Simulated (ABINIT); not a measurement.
Runs of ABINIT 10.8.3 (patched build) on NiTe2 (Melonite). The structure is trigonal, space group P-3m1 (No. 164). Conventional cell: a = 3.861 Å, b = 3.861 Å, c = 5.297 Å, α = 90.00°, β = 90.00°, γ = 120.00°. Te (site symmetry 3m) has 3 Ni at 2.59 Å as nearest neighbours. Ni (site symmetry -3m) is surrounded by 6 Te at 2.59 Å. 

```tsv
task	level	potentials or basis	cell	k mesh	cutoff (eV)	fine-grid cutoff	bands in the sums	broadening (eV)	scissor shift (eV)	tensor components	gap on the mesh (eV)	pressure (GPa)	moment (μB)	largest force (eV/Å)
single point	PBEsol	unnamed-code PAW PBE generated set soft_1, frozen core	cell relaxed	6 × 6 × 4	419	838.111 eV	-	-	-	-	none	0.0	0.00	-
optical spectrum	LDA	PseudoDojo NC SR LDA v0.4.1 standard	as given	8 × 8 × 6, shifted	1252	-	37	0.15	0	[11, 33]	-	-5.1	0.00	0.37
single point	LDA	PseudoDojo NC SR LDA v0.4.1 standard	as given	6 × 6 × 4	1252	-	-	-	-	-	none	-5.3	0.00	0.40
phonons	PBEsol	unnamed-code PAW PBE generated set soft_1, frozen core	cell relaxed at zero pressure by an earlier run	6 × 6 × 4, shifted	419	838.111 eV	-	-	-	-	-	(a)	0.00	(b)
relaxation of cell and atoms	PBEsol	unnamed-code PAW PBE generated set soft_1, frozen core	relaxed	6 × 6 × 4	419	838.111 eV	-	-	-	-	none	0.0	0.00	-
```

Alike in all rows: spin collinear, ferromagnetic start; smearing fermi-dirac 0.05 eV.

Q: Estimate the missing entries.

A: (a) 0.3; (b) 0.08.

Caveats: small starting moments can end in a higher magnetic state in this program; the PAW data sets were made with another functional, which shifts forces and pressure a little (some runs); the atomic spheres overlap (some runs); the intraband (Drude) term is left out (some runs); spectra need much finer meshes, so this one isn't converged (some runs); independent-particle spectra lack excitons (some runs).

A k mesh can miss the band edges, and the runs leave out spin-orbit coupling on Te.

A gap of «none» marks a metal or a gap under the smearing width.

Run times: 5 timed runs behind this needed 66 s to 10 min of wall time each (median 8.4 min), on 4 MPI ranks of Arm Neoverse V2 or Intel Xeon 6975P-C (Granite Rapids). Of these: PBEsol single point (3 atoms), 66 s; LDA single point (3 atoms), 2.5 min; PBEsol phonon run, 8.4 min; PBEsol cell relaxation (3 atoms), 10 min. Launch command of the longest: `mpirun --bind-to none -np 4 abinit run.abi > log 2>&1`. The times give a sense of scale, and aren't a controlled comparison. The hosts were shared with other jobs, which can slow a run.
